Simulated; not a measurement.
## CaSi: frozen-core PAW against all-electron methods

```xyz
4
Lattice="2.2950 -5.3975 0.0000 2.2950 5.3975 0.0000 0.0000 0.0000 3.9100" Properties=species:S:1:pos:R:3 pbc="T T T"
Ca    2.2950   -1.5113    0.9775
Ca    2.2950    1.5113    2.9325
Si    2.2950   -4.6419    0.9775
Si    2.2950    4.6418    2.9325
```

Atom numbers follow the list: Ca1, Ca2, Si3, Si4.

The cell is COD entry 1537395, as deposited and not checked against the literature; nothing was relaxed.

Levels of theory: DFT, PBE, PAW with the program's default frozen-core files, scalar-relativistic; DFT, PBE, all-electron LAPW, scalar-relativistic.

For PAW: a Γ-centred 9×9×9 k mesh, Fermi–Dirac smearing of 0.08 eV, cutoff 420 eV, no spin polarisation. LAPW targets a basis error of 1 meV/atom. The runs share mesh, smearing and spin set-up. Plane-wave (PAW) pressures include the program's estimate of the Pulay term.

Stress and pressure are positive in compression.

Levels count from the Fermi level.

PAW results:

| quantity | PAW |
| --- | --- |
| pressure (GPa) | -1.06 |
| stress xx (GPa) | -1.33 |
| stress yy (GPa) | -0.90 |
| stress zz (GPa) | -0.94 |
| force on Ca1, y (eV/Å) | 0.072 |
| force on Si3, y (eV/Å) | -0.143 |
| highest filled level at Z (eV) | -0.184 |
| highest filled level at Γ (eV) | -0.195 |
| lowest empty level at Γ (eV) | 0.822 |
| highest filled level at A0 (eV) | -1.995 |
| lowest empty level at A0 (eV) | 0.712 |

(1) What does LAPW (all electrons) give for the same quantities?

Answers

(1) 
```
                       quantity    LAPW
                 pressure (GPa)   -1.07
                stress xx (GPa)   -1.34
                stress yy (GPa)   -0.92
                stress zz (GPa)   -0.94
         force on Ca1, y (eV/Å)   0.072
         force on Si3, y (eV/Å)  -0.143
 highest filled level at Z (eV)  -0.184
 highest filled level at Γ (eV)  -0.193
   lowest empty level at Γ (eV)   0.822
highest filled level at A0 (eV)  -1.996
  lowest empty level at A0 (eV)   0.712
```

Cost: of two timed runs behind this (inputs of 4 atoms), the shorter needed 51 s of wall time and the longer 79 s, on one thread (processor not recorded). Launch command: `dft run input.yaml --threads 1 --pin off --max-ram 3072MiB --backend cpu --events-out ev --progress --plain --runs-dir out`. The program was a development build.
